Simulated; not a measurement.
What DFT gives for K2OsCl4O2

```xyz
9
Lattice="-3.4996 3.4996 4.3808 3.4996 -3.4996 4.3808 3.4996 3.4996 -4.3808" Properties=species:S:1:pos:R:3 pbc="T T T"
Os    0.0000    0.0000    0.0000
O     0.0000    0.0000    1.8575
O     0.0000    0.0000    6.9041
K     0.0000    3.4996    2.1904
K     3.4996    0.0000    2.1904
Cl    1.6098    1.6098    0.0000
Cl    1.8898   -1.8898    4.3808
Cl    1.8898    1.8898    4.3808
Cl   -1.8898    1.8898    4.3808
```

Method: PBE, no spin polarisation; PAW, plane waves to 420 eV, 7×7×7 Γ-centred mesh, fermi-dirac occupations (width 0.1 eV), atoms fixed.

Task: What is the band gap?

Result: The gap is 0.77 eV, direct at the points sampled. A semilocal functional usually gives too small a gap.

Task: Give the Bader charges.

Result: Bader charges in e: K +0.87, Os +1.94, Cl -0.54, O -0.75. In the mean Os gives up most and O takes most.

Task: What do density and ELF say about some of the short contacts?

Result: Os–O at 1.86 Å: least valence density 1.29 e/Å³ and ELF 0.31 there. Cl–Os at 2.28 Å: least valence density 0.76 e/Å³ and ELF 0.40 there. K–Cl at 3.31 Å: least valence density 0.06 e/Å³ and ELF 0.02 there, a closed-shell (ionic or weak) contact. These are pseudo-fields; inside the PAW spheres they differ from the all-electron ones.

Task: What does the stress say?

Result: The pressure is 1.6 GPa (compression positive), so with the atoms held at these fractions the cell would first expand; the forces are large, so a full relaxation may end otherwise. The principal stresses -8.7, 6.8, 6.8 GPa differ, so its shape would change too.

Task: Which orbitals make up the band edges?

Result: Within 0.7 eV of the edges, the states project mainly on Os d (56 %) and Cl p (40 %) below the gap and on O p (47 %) and Os d (46 %) above it.

Origin: a database entry at a rescaled volume. Caveats: no spin-orbit coupling, which can shift this gap by tenths of an eV; forces this large suggest misplaced atoms in the database entry; atoms or cell far from equilibrium.

Run time: the run behind this (9 atoms in its input) took 69 s (wall time) on one thread (processor not recorded). The program was a development build.
